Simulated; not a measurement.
Equilibrium volume of YS by functional

```cif
data_structure
_symmetry_space_group_name_H-M 'Fm-3m'
_symmetry_Int_Tables_number 225
_cell_length_a 5.4873
_cell_length_b 5.4873
_cell_length_c 5.4873
_cell_angle_alpha 90.000
_cell_angle_beta 90.000
_cell_angle_gamma 90.000
_cell_volume 165.23
loop_
_atom_site_label
_atom_site_type_symbol
_atom_site_symmetry_multiplicity
_atom_site_Wyckoff_symbol
_atom_site_fract_x
_atom_site_fract_y
_atom_site_fract_z
_atom_site_occupancy
Y1 Y 4 b 0.50000 0.00000 0.00000 1
S1 S 4 a 0.00000 0.00000 0.00000 1
```

The runs use the primitive cell with vectors (0.000, 2.744, 2.744), (2.744, 0.000, 2.744), (2.744, 2.744, 0.000) Å, to which the k mesh refers.

The cell is COD entry 1539528, as deposited and not checked against the literature; nothing was relaxed.

Spin polarisation is left out, and whether a magnetic state lies lower isn't shown here.

All-electron LAPW, scalar-relativistic.

Sampling and basis: a Γ-centred 8×8×8 k mesh, Fermi–Dirac smearing of 0.01 eV, basis error target 0.25 meV/atom, no spin polarisation.

With PBE, a Birch–Murnaghan fit over five volumes gives V0 = 21.15 Å³/atom, B0 = 93.8 GPa and B0′ = 4.34. At the listed cell (20.65 Å³/atom) the functionals give these pressures:

```json
{"functional": "PBE", "P (GPa)": "2.37"}
{"functional": "LDA", "P (GPa)": "-3.79"}
{"functional": "PBEsol", "P (GPa)": "-1.42"}
{"functional": "r²SCAN", "P (GPa)": "2.29"}
```

(1) Taking the stiffness at this cell, B = B0 + B0′P = 104.1 GPa, to hold for all functionals, estimate each one's zero-pressure volume for this shape.

(2) A second PBEsol run at V/V(cell) = 1.04 gives -4.91 GPa. Use both PBEsol points to improve its estimate.

Answers

(1) Murnaghan's form from the cell, V0 = V (1 − B0′P/B)^(−1/B0′), gives LDA 19.97, PBEsol 20.38, r²SCAN 21.14 Å³/atom, against 21.15 for PBE; in length, LDA -1.9 %, PBEsol -1.2 %, r²SCAN 0.0 % from PBE. Each functional's own stiffness differs, by 20 to 30 % at times, and the shifts of volume are uncertain by as much.

(2) The mean modulus over that step is −ΔP/Δln V = 89 GPa. A Murnaghan curve with the same B0′ through both points has B0 = 103 GPa and V0 = 20.36 Å³/atom, which confirms the first estimate of 20.38.

Timing: 9 timed runs behind this (inputs of 2 atoms) took 2.6 to 14 s of wall time each (median 4.5 s), on one thread of Intel Xeon Platinum 8488C (Sapphire Rapids), where recorded. Launch command of the longest: `dft run input.yaml --threads 1 --pin off --max-ram 2048MiB --backend cpu --events-out ev --progress --plain --runs-dir out`. Some hosts were shared with other jobs. The program was a development build.
